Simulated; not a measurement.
# Ga2AsP under changes of volume

One of the cells (21.461 Å³/atom); the others are scaled copies at fixed shape and fractional positions:

```
CELL_PARAMETERS angstrom
1.96511 1.13456 6.41726
-1.96511 1.13456 6.41726
0.00000 -2.26911 6.41726
ATOMIC_POSITIONS crystal
As 0.87507 0.87507 0.87507
Ga 0.49751 0.49751 0.49751
Ga 0.00244 0.00244 0.00244
P 0.37498 0.37498 0.37498
```

The cell comes from a database or a generator and needn't be the stable form of this composition.

```yaml
Program: an electronic-structure code
Functional: PBE
Potentials_or_basis: built-in PAW
Cutoff: "420 eV (not typed: the program's choice for these potentials)"
k_mesh: 8 × 8 × 8
Occupations: fermi-dirac, width 0.05 eV
Spin: no spin polarisation
```

| volume (Å³/atom) | energy over the lowest point (meV/atom) | pressure (GPa) | gap on the mesh (eV) | largest force (eV/Å) |
| --- | --- | --- | --- | --- |
| 20.174 | 49.25 | 8.4 | 1.31 | 0.090 |
| 20.603 | ? | ? | ? | ? |
| 21.032 | 15.56 | 4.4 | 1.13 | 0.053 |
| 21.461 | 6.21 | 2.7 | 1.00 | 0.037 |
| 21.890 | 1.17 | 1.1 | 0.85 | 0.031 |
| 22.320 | 0.00 | -0.2 | 0.71 | 0.026 |
| 22.749 | 2.30 | -1.5 | 0.57 | 0.022 |

Q: What does the run at 20.603 Å³/atom give?

A: Energy over the lowest point 29.73 meV/atom; pressure 6.3 GPa; gap on the mesh 1.25 eV; largest force 0.071 eV/Å.

Worked out: A Birch-Murnaghan fit of order 3 (a polynomial in V^(-2/3)) to the other rows has its minimum at 22.24 Å³/atom with B0 = V·E''(V) = 68 GPa and B' = 4.6 at fixed shape and positions, which overstates the stiffness. It gives 29.72 meV/atom at 20.603 Å³/atom, against the run's 29.73, and -dE/dV = 6.3 GPa, against 6.3. A parabola through the other rows of the gap, of slope -4.77 eV per unit of ln V there, gives 1.22 eV, against the run's 1.25.

Energies are extrapolated to zero smearing.

A mesh can miss the band edges. Spin-orbit coupling on As, Ga is left out.

Time and hardware: 7 timed runs behind this (PBE single point; inputs of 4 atoms) needed 8.5 to 12 s of wall time each (median 9.3 s), on one thread of Intel Xeon at 2.3 GHz. Launch command: `dft run input.yaml --threads 1 --pin off --max-ram 3584MiB --backend cpu --events-out ev --progress --plain --runs-dir out`. The hosts were shared with other jobs. The program was a development build.
